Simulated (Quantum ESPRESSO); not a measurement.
Crystal: CaO2.

```
CELL_PARAMETERS angstrom
-1.64012 1.64012 3.35757
1.64012 -1.64012 3.35757
1.64012 1.64012 -3.35757
ATOMIC_POSITIONS crystal
Ca 0.50000 0.50000 0.00000
O 0.11205 0.11205 0.00000
O 0.88795 0.88795 0.00000
```

The cell comes from a database or a generator and needn't be the stable form of this composition.

- Program: Quantum ESPRESSO 7.5
- Task: single point
- Functional: PBE
- Potentials or basis: SSSP 1.3 efficiency PBE
- Cutoff: 748 eV
- Density cutoff: 5987 eV
- k mesh: 11 × 11 × 11
- Occupations: fermi-dirac, width 0.05 eV
- Spin: no spin polarisation

On this cell: pressure 2.5 GPa; largest force 0.015 eV/Å; band gap on the k mesh 2.92 eV, indirect (least direct gap 3.09 eV).

The same run follows on a disturbed copy (atoms moved at random, drawn with an rms of 0.05 Å):

```
Ca O
1.0
    -1.64012    1.64012    3.35757
     1.64012   -1.64012    3.35757
     1.64012    1.64012   -3.35757
Ca O
1 2
Cartesian
  -0.0226 0.0395 3.3703
  -0.0160 -0.0020 0.7621
  0.0066 0.0358 5.9371
```

Question: What changes?

Answer: The energy moves by +5.4 meV/atom; pressure 1.2 GPa; largest force 0.808 eV/Å; band gap on the k mesh 2.61 eV, indirect (least direct gap 2.75 eV).

Forces in eV/Å, atoms in the order of the input:
```
Ca   0.062 -0.090 -0.028
O   -0.035  0.048 -0.778
O   -0.028  0.042  0.806
```

Stress tensor (GPa, compression positive):
```
 2.30 -0.01  0.12
-0.01  2.29  0.24
 0.12  0.24 -0.96
```

Caveats: an odd mesh through Γ misses points on the zone boundary, where band edges often lie.

Timing: of two timed runs behind this (PBE single point; inputs of 3 atoms), the shorter needed 85 s of wall time and the longer 7.5 min, on one thread of Arm Neoverse V1. Launch command of the longer: `OMP_NUM_THREADS=1 pw.x -in pw.in > pw.out`. The hosts were shared with other jobs, which can slow a run.
